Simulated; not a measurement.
Bulk crystal (Hf₂Au) after relaxation:

Space group I4/mmm (No. 139). a = 3.252 Å, b = 3.252 Å, c = 11.719 Å, α = 90.00°, β = 90.00°, γ = 90.00°
```
atom  site  symmetry       x       y       z
  Hf    4e       4mm  0.0000  0.0000  0.3376
  Au    2a     4/mmm  0.0000  0.0000  0.0000
```

Miller indices refer to the conventional cell of I4/mmm (No. 139), a = 3.252 Å, b = 3.252 Å, c = 11.719 Å, α = 90.00°, β = 90.00°, γ = 90.00°.

The (001) slab of 6 planes, 9.7 Å thick with 15 Å of vacuum as cut; outer planes Hf (top) and Hf (bottom).

The calculation used DFT PBE, scalar-relativistic, plane waves, PAW. Settings: cutoff 420 eV, Γ-centred mesh 11×11×1 on the computed 6-atom cell, Gaussian smearing of 0.10 eV; no spin polarisation. A dipole correction removes the field between periodic images along c.

With the atoms at the bulk's places:

* Surface energy (mean of both faces): 2.74 J/m²
* Work function: 3.97 eV

Q: What changes when all atoms relax?

A: The energy falls by 0.011 J/m² a face, and the largest move is 0.08 Å.

For the relaxed slab, the surface energy (mean of both faces) is 2.73 J/m² and the work function is 3.99 eV.

```tsv
plane (bottom to top)	atoms	spacing to next, bulk (Å)	relaxed (Å)	change (%)
1	Hf	1.903	1.868	-1.8
2	Au	1.903	1.864	-2.1
3	Hf	2.054	2.043	-0.5
4	Hf	1.903	1.864	-2.1
5	Au	1.903	1.868	-1.8
6	Hf
```

Slabs this thin can still miss converged surface energies by a few hundredths of a J/m² and work functions by about a tenth of an eV. Other terminations of this plane can be more stable.

Spin-orbit coupling is left out, which matters for the bands of heavy elements.

Worked out: the slab's 6 atoms lie 3.606 eV above the same atoms in the bulk. Shared over two faces of 10.58 Å² this is 170.5 meV/Å², and 1 eV/Å² is 16.02 J/m², which gives 2.73 J/m².

The cost of this surface is almost entirely that of cleavage: relaxation recovers only 0.011 J/m² a face. The cut passes between adjacent Hf planes, severing metallic Hf–Hf bonds with strong d character while leaving the Hf–Au–Hf sandwiches whole. With neighbours lost on the vacuum side, the outer Hf atoms probably strengthen their bonds to the Au beneath, which draws the planes together.

Every spacing shrinks, but the contraction doesn't fade steadily inward from the surface. Both Hf–Au spacings in each sandwich shorten by similar amounts, while the central Hf–Hf spacing changes by only -0.5 %. This suggests that each sandwich responds as a unit, though with just two of them the slab has no bulk-like interior in which to follow the decay.

The low work function resembles that of elemental Hf far more than that of Au, as expected for an electropositive outer layer. Electron transfer towards the buried Au probably helps through a dipole with its positive side outward. Reconstructions with a larger in-plane period remain untested.

Wall-clock times, where recorded: PBE single point (2 runs, 3 to 6 atoms), 22 to 41 s each; PBE relaxation (6 atoms), 5.1 min; PBE cell relaxation (3 atoms), 6.6 min. They ran on 2 threads of Arm Neoverse N1. Launch command: `dft run input.yaml --threads 2 --pin off --max-ram 5632MiB --backend cpu --events-out ev --progress --plain --runs-dir out`. Each time covers all that its run computed. The hosts were shared with other jobs. The program was a development build.
